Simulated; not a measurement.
Which way does Li2S + K2Se ⇌ Li2Se + K2S run?

Plane-wave DFT with scalar-relativistic PAW potentials, cutoff 420 eV, Γ-centred meshes chosen by cell and gap, Gaussian smearing with energies taken to zero width. Every cell was relaxed (cell and atoms) in a run of its own, within the symmetry of its start. Functional: PBE.

Total energies hold large constants for each element; a whole number of eV per atom of each element is taken off below, which cancels in a balanced reaction.

| compound | lowest structure computed | structures tried | V (Å³/atom) | gap on mesh (eV) | E (eV per formula unit, common shift removed) |
| --- | --- | --- | --- | --- | --- |
| Li2S | Fm-3m | 2 | 15.48 | 3.39 | -3.5063 |
| K2Se | Fm-3m | 5 | 38.71 | 2.09 | -2.9749 |
| Li2Se | Fm-3m | 2 | 18.06 | 2.98 | -3.2661 |
| K2S | Fm-3m | 3 | 34.63 | 2.32 | -2.8595 |

Task: Work out the reaction energy at 0 K.

Result: ΔE = E(Li2Se) + E(K2S) − E(Li2S) − E(K2Se) = 0.356 eV, or 34 kJ per mole of reaction (59 meV/atom). The left side is lower: Li takes S and K takes Se. The smaller cation ends with the smaller anion, the pairing that gives the greater sum of ionic lattice energies, which go as 1/(r₊ + r₋). All four are computed as solids; where they are solids at ordinary conditions entropy changes little. A lower structure that wasn't tried would shift the value, and mixed crystals may lie lower than either side.

Cost: 4 timed runs behind this (PBE cell relaxation; inputs of 3 atoms) needed 0.99 to 9 s of wall time each, on 1 to 4 threads of various AMD EPYC and Arm Neoverse processors. Launch command of the longest: `dft run input.yaml --threads 1 --pin off --max-ram 2560MiB --backend cpu --events-out ev --progress --plain --runs-dir out`. The hosts were shared with other jobs. The program was a development build.
